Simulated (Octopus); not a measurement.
**SnS under changes of volume**

One of the cells (24.389 Å³/atom); the others are scaled copies at fixed shape and fractional positions:

```
CELL_PARAMETERS angstrom
0.00000 2.90000 2.90000
2.90000 0.00000 2.90000
2.90000 2.90000 0.00000
ATOMIC_POSITIONS crystal
Sn 0.50000 0.50000 0.50000
S 0.00000 0.00000 0.00000
```

Measurements of this composition are mostly on another form, of space group No. 62.

```yaml
Program: Octopus 16.4
Functional: PBEsol
Potentials_or_basis: pseudodojo_pbesol (PseudoDojo 0.4, PBEsol)
Grid_spacing: 0.141 Å
k_mesh: 8 × 8 × 8
Occupations: fermi-dirac, width 0.05 eV
Spin: no spin polarisation
```

| volume (Å³/atom) | energy over the lowest point (meV/atom) | gap on the mesh (eV) |
| --- | --- | --- |
| 22.926 | 7.22 | 0.73 |
| 23.413 | 1.71 | 0.71 |
| 23.901 | 0.00 | 0.68 |
| 24.389 | 1.21 | 0.66 |
| 24.877 | 5.31 | 0.62 |
| 25.365 | ? | ? |
| 25.852 | 19.39 | 0.44 |

Task: What does the run at 25.365 Å³/atom give?

Result: Energy over the lowest point 11.09 meV/atom; gap on the mesh 0.53 eV.

Worked out: A Birch-Murnaghan fit of order 3 (a polynomial in V^(-2/3)) to the other rows has its minimum at 23.92 Å³/atom with B0 = V·E''(V) = 50 GPa (rough, since the energies scatter). It gives 11.44 meV/atom at 25.365 Å³/atom, against the run's 11.09. A parabola through the other rows of the gap, of slope -4.04 eV per unit of ln V there, gives 0.53 eV, against the run's 0.53.

Energies are extrapolated to zero smearing.

Caveats: spin-orbit coupling is left out, which moves the levels of the heavy elements.

A mesh can miss the band edges.

Time and hardware: 7 timed runs behind this (PBEsol equation of state; inputs of 2 atoms) took 2.8 to 3.6 min of wall time each (median 2.9 min), on one thread of Intel Xeon Platinum 8488C (Sapphire Rapids). Launch command: `OMP_NUM_THREADS=1 octopus > out.log`. The hosts were shared with other jobs, which can slow a run.
